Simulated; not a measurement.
# Te4Mo3, one structure, two calculations

Cell: a measured structure from the Crystallography Open Database (COD), its atoms then relaxed with PBE in this cell.

Space group R-3:H (No. 148); a = 10.1790, c = 11.6740 Å, γ = 120.00°.

| site | Wyckoff | site symmetry | x | y | z |
| --- | --- | --- | --- | --- | --- |
| Te1 | 6c | 3. | 0.0000 | 0.0000 | 0.2928 |
| Te3 | 18f | 1 | 0.2954 | 0.3331 | 0.5806 |
| Mo | 18f | 1 | 0.5243 | 0.3514 | 0.4319 |

One atom of each set is listed; the run and its k-mesh use a cell of 14 atoms with edges of 7.05, 7.05, 7.05 Å.

First run. Computed with an electronic-structure code: DFT, PBE, plane waves and PAW, scalar-relativistic, 420 eV cutoff, Γ-centred 5×5×5 k-points, Fermi–Dirac smearing 0.05 eV.

| site | V_zz (10²¹ V/m²) | η |
| --- | --- | --- |
| Te1 | -8.63 | 0.00 |
| Te3 | 11.52 | 0.80 |
| Mo | 3.52 | 0.36 |

Second run. The same atoms and settings, except that the functional is PBEsol.

Task: What does the second run give?

Result: 

```json
{"site": "Te1", "V_zz": "-8.61", "η": "0.00", "change of V_zz": "+0.02"}
{"site": "Te3", "V_zz": "11.20", "η": "0.80", "change of V_zz": "-0.32"}
{"site": "Mo", "V_zz": "3.54", "η": "0.38", "change of V_zz": "+0.02"}
```

The largest change of V_zz is on Te3, from 11.52 to 11.20. In per cent, |V_zz| changes by -3 to 0 on Te, +1 on Mo (all sites that start above 2).

With no gap above 0.1 eV, as in a metal, the gradients converge slowly in k; expect changes of a tenth or more on a denser mesh. Without spin–orbit coupling the gradients at and beside Te can be off by some per cent, at some sites by more.
For the second run: The largest force is 0.3 eV/Å, so the atoms aren't at the calculated equilibrium and relaxing them would move these values.

Time and hardware: of two timed runs behind this (inputs of 14 atoms), the shorter took 11 s of wall time and the longer 36 s, on 4 threads of Intel Xeon 6975P-C (Granite Rapids). Launch command: `dft run input.yaml --threads 4 --pin off --max-ram 8192MiB --backend cpu --events-out ev --progress --plain --runs-dir out`. The hosts were shared with other jobs. The program was a development build.
